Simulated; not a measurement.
Structure: a 6-atom cell of SrBrF (P4/nmm) from a materials database, at its r2SCAN minimum. The symmetry is P4/nmm (No. 129, tetragonal); conventional cell a = 4.218 Å, c = 7.407 Å, 21.96 Å³ an atom. Sr has 4 F at 2.51 Å and 5 Br at 3.23–3.45 Å; Br has 5 Sr at 3.23–3.45 Å and 4 F at 3.34 Å; F has 4 Sr at 2.51 Å and 4 Br at 3.34 Å.

```
CELL_PARAMETERS angstrom
4.21770 0.00000 0.00000
0.00000 4.21770 0.00000
0.00000 0.00000 7.40667
ATOMIC_POSITIONS crystal
Sr 0.00000 0.50000 0.81639
Sr 0.50000 0.00000 0.18361
Br 0.50000 0.00000 0.65002
Br 0.00000 0.50000 0.34998
F 0.50000 0.50000 0.00000
F 0.00000 0.00000 0.00000
```

The questions ask for values computed with a plane-wave code on this geometry. No spin polarisation and no zero-point or thermal motion.

Q: What gap does PBE give, and where are the band edges?

A: With PBE the gap is 5.17 eV and direct, at Γ.

Q: Estimate the gap with r2SCAN on 6×6×4.

A: r2SCAN gives a direct gap of 5.85 eV at Γ. The gap differs by +0.68 eV from PBE's.

Q: Estimate the gap with HSE06 on 4×4×2.

A: With HSE06 the gap is 6.47 eV and direct, at Γ. The gap differs by +1.30 eV from PBE's.

Q: What does PBE0 give for the gap (4×4×2 mesh)?

A: PBE0 gives a direct gap of 7.17 eV at Γ. The gap differs by +2.00 eV from PBE's.

Q: Estimate the gap with LC-ωPBE on 4×4×2.

A: The LC-ωPBE gap is direct at Γ: 11.65 eV. The gap differs by +6.48 eV from PBE's.

Q: Order these levels by the gap that they give, smallest first.
A. r2SCAN
B. HSE06
C. LC-ωPBE
D. PBE0
E. LDA
F. PBE
G. DDH-PBE0

A: E (4.78 eV), F (5.17 eV), A (5.85 eV), B (6.47 eV), D (7.17 eV), G (7.67 eV), C (11.65 eV).

Q: Roughly how does the cost of the DDH-PBE0 run (4×4×2) compare with r2SCAN's (6×6×4)?

A: About 8 times as much (2.7 core-minutes against 20 core-seconds, on 4 threads of Intel(R) Xeon(R) Platinum 8259CL CPU @ 2.50GHz (Skylake/Cascade Lake), on a shared host).

Q: Relaxed again with PBEsol, is the cell stable at the zone centre, and where do its optical modes lie?

A: The zone-centre optical frequencies run from 90 to 287 cm⁻¹, none imaginary (the rest of the zone wasn't tested). With the long-range field the highest mode reaches 358 cm⁻¹.

The runs are scalar-relativistic, without spin-orbit coupling.

The meshes of the hybrids are coarse, so their gaps aren't converged to the digits shown.
